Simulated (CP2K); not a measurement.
## LuN under changes of volume

One of the cells (13.532 Å³/atom); the others are scaled copies at fixed shape and fractional positions:

```
Lu N
1.0
     3.37007    0.00000    0.00000
     1.68504    2.91857    0.00000
     1.68504    0.97286    2.75165
Lu N
1 1
Direct
  0.00000 0.00000 0.00000
  0.50000 0.50000 0.50000
```

* Program: CP2K 2026.2
* Functional: LDA
* Potentials or basis: GTH_POTENTIALS Lu GTH-PADE-q25, N GTH-PADE-q5; DZVP-MOLOPT-SR-GTH, DZVP-MOLOPT-PBE-GTH basis
* Density cutoff: 6123 eV
* k mesh: 10 × 10 × 10
* Occupations: fermi-dirac, width 0.0259 eV
* Spin: no spin polarisation

| volume (Å³/atom) | energy over the lowest point (meV/atom) | pressure (GPa) |
| --- | --- | --- |
| 12.720 | 0.00 | -2.9 |
| 12.991 | ? | ? |
| 13.262 | 22.29 | -10.1 |
| 13.532 | 42.00 | -13.2 |
| 13.803 | 66.63 | -15.9 |
| 14.074 | 95.66 | -18.4 |
| 14.344 | 128.60 | -20.6 |

Task: What does the run at 12.991 Å³/atom give?

Result: Energy over the lowest point 8.09 meV/atom; pressure -6.7 GPa.

Worked out: A Birch-Murnaghan fit of order 3 (a polynomial in V^(-2/3)) to the other rows has its minimum at 12.54 Å³/atom, just outside them, with B0 = V·E''(V) = 202 GPa and B' = 4.1. It gives 8.08 meV/atom at 12.991 Å³/atom, against the run's 8.09, and -dE/dV = -6.7 GPa, against -6.7.

Energies are extrapolated to zero smearing.

Caveats: the basis of atomic orbitals isn't converged, which shifts pressures, moduli and gaps.

Cost: 7 timed runs behind this (LDA single point; inputs of 2 atoms) took 73 s to 1.8 min of wall time each (median 88 s), on 4 threads of Intel Xeon 6975P-C (Granite Rapids). Launch command: `OMP_NUM_THREADS=4 cp2k.psmp -i lun_eos.inp -o lun_eos.out`. The hosts were shared with other jobs.
